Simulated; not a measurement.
**Trial inputs on ScCu**

All trials start from this input:

```yaml
crystal:
  lattice:
    - [3.256, 0.0, 0.0]
    - [0.0, 3.256, 0.0]
    - [0.0, 0.0, 3.256]
  atoms:
    - { symbol: Sc, position: [0.5, 0.5, 0.5] }
    - { symbol: Cu, position: [0.0, 0.0, 0.0] }
basis:
  ecutwfc: 420
kpoints:
  mp_grid: { grid: [4, 4, 4] }
hamiltonian:
  xc: pbe
scf:
  occupations: { method: gaussian, width: 0.1 }
output:
  forces: true
  stress: true
  eigenvalues: true
```

Command:

```bash
dft run input.yaml --threads 1 --pin off --max-ram 1331MiB --backend cpu --events-out ev --progress --plain --runs-dir out
```

The run converges in 6 SCF iterations on 10 irreducible k-points: pressure 0.33 GPa, no gap.

Settings here are deliberately varied, not converged. Each trial's input is given as a difference from the reference's; energies are extrapolated to zero smearing where there is one, and pressure is positive in compression. Charged cells sit in a uniform background, and their pressures hang on that convention.

Question: Trial 1:

```diff
 scf:
-  occupations: { method: gaussian, width: 0.1 }
+  occupations: { method: gaussian, width: 0.011 }
```

How does this run end?

Answer: The run converges in 7 SCF iterations on 10 irreducible k-points: energy 4.57 meV per atom above the reference, pressure 0.24 GPa, no gap.

Question: Trial 2:

```diff
 basis:
+  ecutrho_ratio: 2
 kpoints:
+  band_path: { path: [[0, 0, 0], [0.5, 0, 0], [0.5, 0.5, 0.5]], npoints: 8 }
 hamiltonian:
+  dispersion: d3bj
 scf:
-  occupations: { method: gaussian, width: 0.1 }
+  occupations: { method: gaussian }
+  n_extra_bands: 5
+  max_iter: 300
```

What does the program give?

Answer: The run converges in 6 SCF iterations on 10 irreducible k-points: pressure -3.78 GPa, no gap. It warns that the density cutoff lies under the recommended one.

Question: Trial 3:

```diff
 basis:
+  precision: f64
 kpoints:
-  mp_grid: { grid: [4, 4, 4] }
+  mp_grid: { kspacing: 1.2 }
 hamiltonian:
+  hubbard: { sites: [{ species: Sc, l: d, u: 3.2, j: 0.39 }] }
 scf:
+  convergence: { dr2_threshold: "1e-10 eV" }
```

What does the program give?

Answer: The run converges in 13 SCF iterations on 4 irreducible k-points: pressure 4.47 GPa, no gap. It warns that the count of filled bands differs between k-points. Under a U the state reached may not be the lowest.

Question: Trial 4:

```diff
 hamiltonian:
-  xc: pbe
+  xc: pw92
 scf:
-  occupations: { method: gaussian, width: 0.1 }
+  occupations: { method: methfessel_paxton, width: "0.02 Ry" }
+  mixing: { ndim: 12 }
+  initial_density: { chi_scale: 0, normalization: atom }
+  max_iter: 80
+  convergence: { dr2_threshold: "1e-8 eV" }
```

What happens?

Answer: The run converges in 10 SCF iterations on 10 irreducible k-points: pressure -7.63 GPa, no gap. It warns that the SCF threshold is loose for the stress.

Question: Trial 5:

```diff
 scf:
+  mixing: { algorithm: broyden, ndim: 20, preconditioner: kerker_dos }
+  initial_density: { chi_scale: 0, normalization: atom }
+  max_iter: 84
```

What happens?

Answer: The run converges in 20 SCF iterations on 10 irreducible k-points: the reference's energy to 0.01 meV per atom, pressure 0.33 GPa, no gap.

Question: Trial 6:

```diff
+total_charge: -0.1
 kpoints:
-  mp_grid: { grid: [4, 4, 4] }
+  mp_grid: { grid: [2, 2, 2], shift: [0.11, 0.03, 0.31] }
 scf:
-  occupations: { method: gaussian, width: 0.1 }
+  occupations: { method: fermi_dirac, width: 0.062 }
```

How does this run end?

Answer: The run converges in 7 SCF iterations on 8 irreducible k-points: pressure -1.92 GPa (with the neutralising background of the charged cell), no gap. It warns that the mesh lowers the symmetry.

Question: Trial 7 (volume scaled):

```diff
 crystal:
   lattice:
-    - [3.256, 0.0, 0.0]
-    - [0.0, 3.256, 0.0]
-    - [0.0, 0.0, 3.256]
+    - [2.9804569338, 0.0, 0.0]
+    - [0.0, 2.9804569338, 0.0]
+    - [0.0, 0.0, 2.9804569338]
+total_charge: -0.1
 kpoints:
-  mp_grid: { grid: [4, 4, 4] }
+  mp_grid: { grid: [1, 5, 3] }
 scf:
+  mixing: { beta: 0.054, ndim: 2 }
+  initial_density: { chi_scale: 0, normalization: atom }
+  convergence: { dr2_threshold: "1e-8 eV" }
+  max_iter: 95
```

What does the program give?

Answer: The run converges in 19 SCF iterations on 6 irreducible k-points: pressure 44.89 GPa (with the neutralising background of the charged cell), no gap. It warns that the SCF threshold is loose for the stress; that the mesh lowers the symmetry.

Question: Trial 8:

```diff
+total_charge: 30
 basis:
-  ecutwfc: 420
+  ecutwfc: 470
 kpoints:
-  mp_grid: { grid: [4, 4, 4] }
+  mp_grid: { kspacing: 0.73 }
 hamiltonian:
-  xc: pbe
+  xc: r2scan
+  hubbard: { sites: [{ species: Sc, l: d, u_eff: 1.4 }] }
 scf:
-  occupations: { method: gaussian, width: 0.1 }
+  occupations: { method: fermi_dirac, width: "100 K" }
+  max_iter: 78
```

What happens?

Answer: The program refuses the input:

```text
Error: inconsistent input (total_charge): 30 leaves 0.000 electrons of the 30 valence electrons — a charged cell must keep at least one electron
```

Next try, with these keys changed back:

```diff
-total_charge: 30
```

The run converges in 11 SCF iterations on 4 irreducible k-points: pressure -0.75 GPa, no gap. It warns that the cutoff lies under the recommended one, 500 eV for these potentials; that the count of filled bands differs between k-points.

Run times: 9 of the runs behind this (inputs of 2 atoms) took 0.84 to 5.2 s of wall time each (median 2 s), on one thread (processor not recorded). Among them: PBE single point (5 runs), 0.84 to 2.8 s each; PBE+D3(BJ) single point, 3 s; PBE+U single point, 3.3 s; r2SCAN+U single point, 5.2 s. Each time covers all that its run computed. The program was a development build.
